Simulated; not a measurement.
A run of the program:

input.yaml

```yaml
crystal:
  lattice:
    - [3.81369522, 0.0, 0.0]
    - [0.0, 3.81369522, 0.0]
    - [0.0, 0.0, 4.8869133]
  atoms:
    - { symbol: Sn, position: [0.5, 0.0, 0.76462614] }
    - { symbol: Sn, position: [0.0, 0.5, 0.23537386] }
    - { symbol: O, position: [0.0, 0.0, 0.0] }
    - { symbol: O, position: [0.5, 0.5, 0.0] }
kpoints:
  mp_grid: { grid: [7, 7, 6] }
  band_path:
    path:
      - [0.0, 0.0, 0.0]
      - [0.0, 0.5, 0.0]
      - [0.5, 0.5, 0.0]
      - [0.0, 0.0, 0.0]
      - [0.0, 0.0, 0.5]
      - [0.0, 0.5, 0.5]
      - [0.5, 0.5, 0.5]
      - [0.0, 0.0, 0.5]
    npoints: 10
scf:
  occupations: { method: fermi_dirac, width: 0.05 }
hamiltonian:
  xc: r2scan
  pseudopotentials: { kind: all_electron, lapw: { basis_error: 0.002 } }
output:
  forces: true
  stress: true
  eigenvalues: true
```

Potentials or basis: all-electron LAPW, scalar-relativistic.

Command:

```console
$ dft run input.yaml --threads 2 --pin off --max-ram 6144MiB --backend cpu --events-out ev --progress --plain --runs-dir out
```

Hardware: 2 threads of Intel(R) Xeon(R) Platinum 8488C (Sapphire Rapids), on a shared host.

Task: Estimate the wall time of this run.

Result: Run time: 25 s on 2 threads of Intel(R) Xeon(R) Platinum 8488C (Sapphire Rapids) (shared host), peak memory 0.62 GiB. Counts: scf iterations 11, plane waves 911, k points 40, bands 36.
